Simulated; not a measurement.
## Which of these structures of Ce lies lowest?

Method: DFT, r2SCAN, all-electron LAPW, scalar-relativistic.

Each cell is taken as listed (from a database or a relaxation; residual pressures are under 0.6 GPa and forces under 0.08 eV/Å), on meshes of about 0.2 Å⁻¹ spacing; energies are extrapolated to zero smearing, with no zero-point or thermal terms. Other structures, the observed one among them, may be missing from this set and lie lower. No run is spin-polarised.

Where the f shell is localised, expect the real compound to differ from this run without U.

No spin–orbit coupling, which matters for the heavy atoms here.

Question: Order the structures by energy per atom, lowest first, and give the differences.
A.
```cif
data_structure
_symmetry_space_group_name_H-M 'Cmcm'
_symmetry_Int_Tables_number 63
_cell_length_a 3.1502
_cell_length_b 6.1726
_cell_length_c 5.2210
_cell_angle_alpha 90.000
_cell_angle_beta 90.000
_cell_angle_gamma 90.000
_cell_volume 101.52
loop_
_atom_site_label
_atom_site_type_symbol
_atom_site_symmetry_multiplicity
_atom_site_Wyckoff_symbol
_atom_site_fract_x
_atom_site_fract_y
_atom_site_fract_z
_atom_site_occupancy
Ce1 Ce 4 c 0.00000 0.09685 0.25000 1
```
(MP-relaxed cell mp-64; 12×12×7 mesh on the primitive cell, smearing 0.05 eV, P = -0.1 GPa)
B.
```cif
data_structure
_symmetry_space_group_name_H-M 'Fm-3m'
_symmetry_Int_Tables_number 225
_cell_length_a 4.6724
_cell_length_b 4.6724
_cell_length_c 4.6724
_cell_angle_alpha 90.000
_cell_angle_beta 90.000
_cell_angle_gamma 90.000
_cell_volume 102.01
loop_
_atom_site_label
_atom_site_type_symbol
_atom_site_symmetry_multiplicity
_atom_site_Wyckoff_symbol
_atom_site_fract_x
_atom_site_fract_y
_atom_site_fract_z
_atom_site_occupancy
Ce1 Ce 4 a 0.00000 0.00000 0.00000 1
```
(MP-relaxed cell mp-28; 15×15×15 mesh on the primitive cell, smearing 0.08 eV, P = -0.1 GPa)

Answer: B (0 meV/atom), A (28 meV/atom).

Of two timed runs behind this, the shorter took 41 s of wall time and the longer 5.1 min, on one thread (processor not recorded). The program was a development build.
